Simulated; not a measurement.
**InAg under changes of volume**

One of the cells (20.797 Å³/atom); the others are scaled copies at fixed shape and fractional positions:

```xyz
2
Lattice="3.4648 0.0000 0.0000 0.0000 3.4648 0.0000 0.0000 0.0000 3.4648" Properties=species:S:1:pos:R:3 pbc="T T T"
In    1.7324    1.7324    1.7324
Ag    0.0000    0.0000    0.0000
```

The cell comes from a database or a generator and needn't be the stable form of this composition.

```yaml
Program: an electronic-structure code
Functional: PBE
Potentials_or_basis: all-electron LAPW, scalar-relativistic
Cutoff: 236 eV (chosen from the basis error)
Basis_error_allowed: 0.0005 eV/atom
k_mesh: 8 × 8 × 8
Occupations: fermi-dirac, width 0.05 eV
Spin: no spin polarisation
```

```tsv
volume (Å³/atom)	energy over the lowest point (meV/atom)	pressure (GPa)
19.549	40.05	7.2
19.965	23.79	5.3
20.381	12.27	3.7
20.797	4.85	2.2
21.213	0.92	1.0
21.629	0.00	-0.1
22.045	?	?
```

Problem. What does the run at 22.045 Å³/atom give?

Solution. Energy over the lowest point 1.67 meV/atom; pressure -1.1 GPa.

Worked out: A Birch-Murnaghan fit of order 3 (a polynomial in V^(-2/3)) to the other rows has its minimum at 21.56 Å³/atom with B0 = V·E''(V) = 52 GPa and B' = 7.3. It gives 1.64 meV/atom at 22.045 Å³/atom, against the run's 1.67, and -dE/dV = -1.1 GPa, against -1.1.

Energies are extrapolated to zero smearing.

Cost: 7 timed runs behind this (PBE single point; inputs of 2 atoms) needed 18 to 19 s of wall time each (median 18 s), on one thread of Arm Neoverse N1. Launch command: `dft run input.yaml --threads 1 --pin off --max-ram 3072MiB --backend cpu --events-out ev --progress --plain --runs-dir out`. The hosts were shared with other jobs. The program was a development build.
